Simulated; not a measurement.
# Ag (P6_3/mmc) in the unnamed code: further runs

The runs below take Ag through single point, equation of state, with PBEsol.

Program: the unnamed code. These are calculated values, not measurements. Logs are shortened: lines on timing, memory, paths and dates and some standing lists are left out, and cuts for length are marked.

## (1) The structure

The structure is hexagonal, space group P6_3/mmc (No. 194). The conventional cell has a = 2.930 Å, b = 2.930 Å, c = 4.790 Å, α = 90.00°, β = 90.00°, γ = 120.00°. Ag (site symmetry -6m2) is surrounded by 12 Ag at 2.93 Å.

This isn't the form of Ag at room conditions, which is fcc.

## (2) Single point, PBEsol, 16.74 Å³/atom (volume scaled by 0.94)

input.yaml reads:

```yaml
crystal:
  lattice:
    - [2.8701872985, 0.0, 0.0]
    - [-1.4350936493, 2.4856551142, 0.0]
    - [0.0, 0.0, 4.6922174607]
  atoms:
    - { symbol: Ag, position: [0.6666666667, 0.3333333333, 0.75] }
    - { symbol: Ag, position: [0.3333333333, 0.6666666667, 0.25] }
hamiltonian:
  xc: pbesol
  pseudopotentials: { kind: paw, source: jth, xc_functional: pbe }
kpoints:
  mp_grid: { grid: [10, 10, 6] }
scf:
  occupations: { method: fermi_dirac, width: 0.05 }
output:
  forces: true
  stress: true
  eigenvalues: true
```

Potentials or basis: JTH PAW.

Launch:

```console
$ dft run input.yaml --threads 2 --pin off --max-ram 5632MiB --backend cpu --events-out ev --progress --plain --runs-dir out
```

The program printed:

```text
Warning: the checks of this Ag dataset prove no rule for summing its radial tables, as where they were carried onto another mesh than they were made on, and Gregory's rule is taken, under which a leading mesh point left out moves its sums only by what lay on the interval it spanned. That does not make them correct, and they differ from Quantum ESPRESSO's on this file; a re-export a fraction of a mesh step off can move them. hamiltonian.pseudopotentials.radial_quadrature: simpson_from_first_knot sums it by `pw.x`'s rule; on a PAW file no value gives `pw.x`'s numbers. What more to know: hamiltonian.pseudopotentials.radial_quadrature, in the input reference
Warning: RAYON_NUM_THREADS=2 ignored (pool sized by the plan → 2); use --threads N
Engine: dft, x86_64-unknown-linux-gnu
Pseudopotentials: kind: paw
Pseudopotential: Ag, paw, valence charge 11, recommended cutoff 1380 eV (normal), Ag.paw
Functional definition: PBEsol
  exchange = pbesol_x
  correlation = pbesol_c
Crystal: 2 atoms, lattice volume = 33.476 Å³
Basis set: ecut = 1380 eV, 3911 PW (Γ), exchange–correlation on 72×72×120 points (8 copies of the dense FFT grid, shifted against one another)
Bands: 15, of which v1, the nominal top of the filled ones, is band 11 counted from 1 (10 counted from 0)
Symmetry: 24 space group operations
Space group: P63/mmc (ITA 194), of the structure as read, at distance tolerance 3.2e-5 Å
k-points: 56 of 600
Non-local potential: Ag, projectors of the file, l = 0: 2, l = 1: 2, l = 2: 2
PAW form: soft (Blöchl's): semilocal exchange-correlation on the pseudo side does not see the compensation charge
PAW frozen core: Ag, regenerated for the run's functional, and the local potential with it (the file was generated under x = pbe(κ = 0.804, μ = 0.2195149727645171), c = pbe(β = 0.06672455060314922))
PAW one-centre angular grid: Ag, 590 points (default); XC on 64 Gauss nodes
Initial density: superposition of atomic densities (chi_scale 0.1, normalization cell)
Initial wavefunctions: pseudopotential atomic-orbital guess
Functional: x = pbesol(κ = 0.804, μ = 0.12345679012345678), c = pbesol(β = 0.046)
SCF iter   1: F=—  HF=-9534.084516 eV  |F-HF|=—  |Δ(HF+E_count)|=         —  Δρ=7.94e-2  dr2=2.25e0  ethr=3.10e-3  ⟨swp⟩=7.9  Hψ=6395  notcnv=0
preconditioner: auto → none  [metal: Δε(μ)=0.054 eV  Ē_g=10.912 eV  σ=0.050 eV  W_gap=0.25  n_scr=8 (ndim 8)  ℏωp=30.1 eV  f_vac=0.000  D(μ)=0.91/eV (n_scr^D=2)  sad-step TF]
SCF iter   2: F=—  HF=-9533.603061 eV  |F-HF|=—  |Δ(HF+E_count)|=   4.81e-1  Δρ=4.26e-2  dr2=6.80e-1  ethr=3.10e-3  ⟨swp⟩=3.0  Hψ=2017  notcnv=0  defer=8
SCF iter   3: F=—  HF=-9533.392914 eV  |F-HF|=—  |Δ(HF+E_count)|=   2.10e-1  Δρ=3.19e-3  dr2=2.21e-3  ethr=3.09e-3  ⟨swp⟩=2.0  Hψ=1577  notcnv=0  defer=8
SCF iter   4: F=—  HF=-9533.393085 eV  |F-HF|=—  |Δ(HF+E_count)|=   1.71e-4  Δρ=1.77e-4  dr2=1.12e-5  ethr=1.00e-5  ⟨swp⟩=1.4  Hψ=1320  notcnv=0  defer=8
SCF iter   5: F=—  HF=-9533.393095 eV  |F-HF|=—  |Δ(HF+E_count)|=   9.24e-6  Δρ=1.51e-5  dr2=6.85e-8  ethr=5.09e-8  ⟨swp⟩=2.7  Hψ=1431  notcnv=0  defer=8
SCF iter   6: F=-9533.393095 eV  HF=-9533.393095 eV  |F-HF|=1.82e-12  |Δ(HF+E_count)|=   2.07e-8  Δρ=3.94e-7  dr2=2.73e-11  ethr=3.11e-10  ⟨swp⟩=2.8  Hψ=3331  notcnv=0
SCF 1 converged in 6 iterations: F = -9533.393095 eV  dr2 = 2.73e-11
SCF converged after 6 iterations
Free energy (F): -9533.393095 eV
Harris-Foulkes:  -9533.393095 eV  (|F-HF|=1.82e-12)
Internal energy: -9533.387123 eV  (E = F + TS)
E sigma→0 (E₀):  -9533.390109 eV
Entropy (-TS):   -0.005971 eV (-2.986 meV/atom)
Fermi energy:    13.545133 eV
--- Per-component energies (eV) ---
  E_band       = 202.583642
  E_kinetic    = 549.006608
  E_local      = -614.395016  (includes V_loc(G=0)·N_el)
  E_nonlocal   = 109.534666
  E_hartree    = 322.023597
  E_xc         = -662.494452
  E_vxc        = -213.887756  (∫ρ·V_xc dr)
  E_paw        = -7270.112051  (= ΣΔE_a)
  E_vpaw       = -271.722208  (= ΣTr[D̂ρ^β])
  E_aug_tail   = 0.000005  (compensation charges beyond the density's cutoff)
  E_ewald      = -1967.251890
  E_core_change = 0.301410  (= ΣΔE_core)
  E_smearing   = -0.005971  (= −TS)
  E_closure    = 0.000000  (closes the sum)
  Σ components = -9533.393095   (vs F -9533.393095, Δ=0.00e0)
--- Forces (eV/Å), atoms counted from 1 ---
  atom   1  Ag    -0.00000000    -0.00000000     0.00000000
  atom   2  Ag     0.00000000     0.00000000     0.00000000
  max |Σ_I F_I| component: 2.31e-18 eV/Å
--- Stress (GPa, compression-positive) ---
        0.294396       0.000000       0.000000
        0.000000       0.294396       0.000000
        0.000000       0.000000      -0.367326
  P = ⅓ Tr σ = 0.0738 GPa (0.738 kbar)
--- Band table (eV; the first three rows and the last of 56) ---
  k-point 0: bands = ["5.5913", "7.0566", "8.7206", "8.8250", "8.8250", "9.0739", "9.0739", "9.4419", "9.4419", "10.4939", "10.4939", "13.0513", "17.2247", "29.7614", "31.8297"]
  k-point 1: bands = ["5.8103", "7.0997", "8.6762", "8.7715", "8.7715", "9.0152", "9.0152", "9.5859", "9.5859", "10.4704", "10.4704", "11.8934", "18.7513", "29.4828", "31.2142"]
  k-point 2: bands = ["6.4023", "7.1729", "8.6239", "8.7248", "8.7248", "8.8842", "8.8842", "9.8784", "9.8784", "10.1504", "10.3722", "10.3722", "21.6237", "27.9432", "30.1125"]
  k-point 55: bands = ["7.8148", "7.8148", "8.3450", "8.3450", "8.8847", "8.8847", "9.5084", "9.5084", "10.5686", "10.5686", "16.7217", "16.7217", "19.7974", "19.7974", "20.1396"]
```

It took 2.1 s on 2 threads of Intel Xeon 6975P-C (Granite Rapids), shared host; peak memory 0.48 GiB.

Results:

| Quantity | Value |
| --- | --- |
| Free energy | -9533.3931 eV |
| Pressure | 0.1 GPa |
| Band gap on the k mesh | none (metal or under the smearing width) |

## (3) Single point, PBEsol, 17.09 Å³/atom (volume scaled by 0.96)

Changes to input.yaml since step 2:

```diff
@@ -2,5 +2,5 @@
   lattice:
-    - [2.8701872985, 0.0, 0.0]
-    - [-1.4350936493, 2.4856551142, 0.0]
-    - [0.0, 0.0, 4.6922174607]
+    - [2.8904005511, 0.0, 0.0]
+    - [-1.4452002756, 2.5031603044, 0.0]
+    - [0.0, 0.0, 4.7252623344]
   atoms:
@@ -19 +19,5 @@
   eigenvalues: true
+  write_density: true
+  write_potential: true
+  elf: true
+  volumetric_format: npy
```

Potentials or basis: JTH PAW.

Launch:

```console
$ dft run input.yaml --threads 2 --pin off --max-ram 5632MiB --backend cpu --events-out ev --progress --plain --runs-dir out
```

It took 3.1 s on 2 threads of Intel Xeon 6975P-C (Granite Rapids), shared host; peak memory 0.5 GiB.

It converged, with:

```yaml
Free_energy: -9533.3882 eV
Pressure: -2.2 GPa
Band_gap_on_the_k_mesh: none (metal or under the smearing width)
```

## (4) Single point, PBEsol, 17.45 Å³/atom (volume scaled by 0.98)

Changes to input.yaml since step 3:

```diff
@@ -2,5 +2,5 @@
   lattice:
-    - [2.8904005511, 0.0, 0.0]
-    - [-1.4452002756, 2.5031603044, 0.0]
-    - [0.0, 0.0, 4.7252623344]
+    - [2.910334978, 0.0, 0.0]
+    - [-1.455167489, 2.5204240244, 0.0]
+    - [0.0, 0.0, 4.7578513803]
   atoms:
@@ -19,5 +19 @@
   eigenvalues: true
-  write_density: true
-  write_potential: true
-  elf: true
-  volumetric_format: npy
```

Launch:

```console
$ dft run input.yaml --threads 2 --pin off --max-ram 5632MiB --backend cpu --events-out ev --progress --plain --runs-dir out
```

It took 2.4 s on 2 threads of Intel Xeon 6975P-C (Granite Rapids), shared host; peak memory 0.48 GiB.

The run converged. Its results:

- Free energy: -9533.3736 eV
- Pressure: -4.3 GPa
- Band gap on the k mesh: none (metal or under the smearing width)

## (5) Single point, PBEsol, 17.81 Å³/atom

Changes to input.yaml since step 4:

```diff
@@ -2,5 +2,5 @@
   lattice:
-    - [2.910334978, 0.0, 0.0]
-    - [-1.455167489, 2.5204240244, 0.0]
-    - [0.0, 0.0, 4.7578513803]
+    - [2.93, 0.0, 0.0]
+    - [-1.465, 2.5374544331, 0.0]
+    - [0.0, 0.0, 4.79]
   atoms:
```

Launch:

```console
$ dft run input.yaml --threads 2 --pin off --max-ram 5632MiB --backend cpu --events-out ev --progress --plain --runs-dir out
```

It took 2.1 s on 2 threads of Intel Xeon 6975P-C (Granite Rapids), shared host; peak memory 0.49 GiB.

It converged, with:

```
Free energy            : -9533.3508 eV
Pressure               : -6.0 GPa
Band gap on the k mesh : none (metal or under the smearing width)
```

## (6) Single point, PBEsol, 18.16 Å³/atom (volume scaled by 1.02)

Changes to input.yaml since step 5:

```diff
@@ -2,5 +2,5 @@
   lattice:
-    - [2.93, 0.0, 0.0]
-    - [-1.465, 2.5374544331, 0.0]
-    - [0.0, 0.0, 4.79]
+    - [2.949404539, 0.0, 0.0]
+    - [-1.4747022695, 2.5542592568, 0.0]
+    - [0.0, 0.0, 4.8217227788]
   atoms:
```

Potentials or basis: JTH PAW.

Launch:

```console
$ dft run input.yaml --threads 2 --pin off --max-ram 5632MiB --backend cpu --events-out ev --progress --plain --runs-dir out
```

It took 2.6 s on 2 threads of Intel Xeon 6975P-C (Granite Rapids), shared host; peak memory 0.49 GiB.

It converged, with:

| Item | Value |
| --- | --- |
| Free energy | -9533.3207 eV |
| Pressure | -7.5 GPa |
| Band gap on the k mesh | none (metal or under the smearing width) |

## (7) Single point, PBEsol, 18.52 Å³/atom (volume scaled by 1.04)

Changes to input.yaml since step 6:

```diff
@@ -2,5 +2,5 @@
   lattice:
-    - [2.949404539, 0.0, 0.0]
-    - [-1.4747022695, 2.5542592568, 0.0]
-    - [0.0, 0.0, 4.8217227788]
+    - [2.9685570532, 0.0, 0.0]
+    - [-1.4842785266, 2.5708458207, 0.0]
+    - [0.0, 0.0, 4.8530335443]
   atoms:
```

Launch:

```console
$ dft run input.yaml --threads 2 --pin off --max-ram 5632MiB --backend cpu --events-out ev --progress --plain --runs-dir out
```

Wall time 3 s (2 threads of Intel Xeon 6975P-C (Granite Rapids), shared host); peak memory 0.49 GiB.

Results (log left out):

```yaml
Free_energy: -9533.2844 eV
Pressure: -8.8 GPa
Band_gap_on_the_k_mesh: none (metal or under the smearing width)
```

## (8) Single point, PBEsol, 18.87 Å³/atom (volume scaled by 1.06)

Changes to input.yaml since step 7:

```diff
@@ -2,5 +2,5 @@
   lattice:
-    - [2.9685570532, 0.0, 0.0]
-    - [-1.4842785266, 2.5708458207, 0.0]
-    - [0.0, 0.0, 4.8530335443]
+    - [2.9874655697, 0.0, 0.0]
+    - [-1.4937327848, 2.5872210763, 0.0]
+    - [0.0, 0.0, 4.8839454194]
   atoms:
```

Launch:

```console
$ dft run input.yaml --threads 2 --pin off --max-ram 5632MiB --backend cpu --events-out ev --progress --plain --runs-dir out
```

Wall time 2.7 s (2 threads of Intel Xeon 6975P-C (Granite Rapids), shared host); peak memory 0.52 GiB.

The run converged. Its results:

- Free energy: -9533.2428 eV
- Pressure: -9.9 GPa
- Band gap on the k mesh: none (metal or under the smearing width)

## (9) Equation of state, PBEsol

Potentials or basis: JTH PAW.

This step only gathers the single runs of the series.

What came out:

| Quantity | Value |
| --- | --- |
| Equilibrium volume | 16.75 Å³/atom (rough: see the caveat) |
| Bulk modulus at fixed shape and positions | 116 GPa (rough) |

Energy against volume, from the lowest point:
| volume (Å³/atom) | energy (meV/atom) |
| --- | --- |
| 16.738 | 0.00 |
| 17.094 | 2.47 |
| 17.450 | 9.74 |
| 17.806 | 21.17 |
| 18.162 | 36.21 |
| 18.518 | 54.35 |
| 18.875 | 75.17 |

Caveat: the minimum lies near or beyond the end of the volumes run; the cell was scaled at fixed shape and fractional positions, which overstates the stiffness of a crystal with free parameters, most of all of layers and chains.
